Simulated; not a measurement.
Starting structure of a cell relaxation (symmetry kept):

```yaml
crystal:
  lattice:
    - [1.92477, 1.11127, 6.97075]
    - [-1.92477, 1.11127, 6.97075]
    - [0.00000, -2.22253, 6.97075]
  atoms:
    - { symbol: Sr, position: [0.26780, 0.26780, 0.26780] }
    - { symbol: Sr, position: [0.73220, 0.73220, 0.73220] }
    - { symbol: N, position: [0.00000, 0.00000, 0.00000] }
```

Level of theory: DFT PBE, scalar-relativistic, plane waves, PAW.

Plane waves to 420 eV, a k mesh through Γ of 12×12×12 on the computed 3-atom cell and Gaussian smearing (0.10 eV); no spin polarisation.

What does it relax to?

The volume is unchanged to within 0.01 Å³/atom to 29.82 Å³/atom, and the energy changes by under 0.1 meV/atom. Final structure:
```cif
data_structure
_symmetry_space_group_name_H-M 'R-3m:H'
_symmetry_Int_Tables_number 166
_cell_length_a 3.8495
_cell_length_b 3.8495
_cell_length_c 20.9123
_cell_angle_alpha 90.000
_cell_angle_beta 90.000
_cell_angle_gamma 120.000
_cell_volume 268.38
loop_
_atom_site_label
_atom_site_type_symbol
_atom_site_symmetry_multiplicity
_atom_site_Wyckoff_symbol
_atom_site_fract_x
_atom_site_fract_y
_atom_site_fract_z
_atom_site_occupancy
Sr1 Sr 6 c 0.33333 0.66667 0.93447 1
N1 N 3 a 0.00000 0.00000 0.00000 1
```

Run time: the PBE cell relaxation behind this (3 atoms in its input) needed 41 s (wall time) on one thread (processor not recorded). The program was a development build.
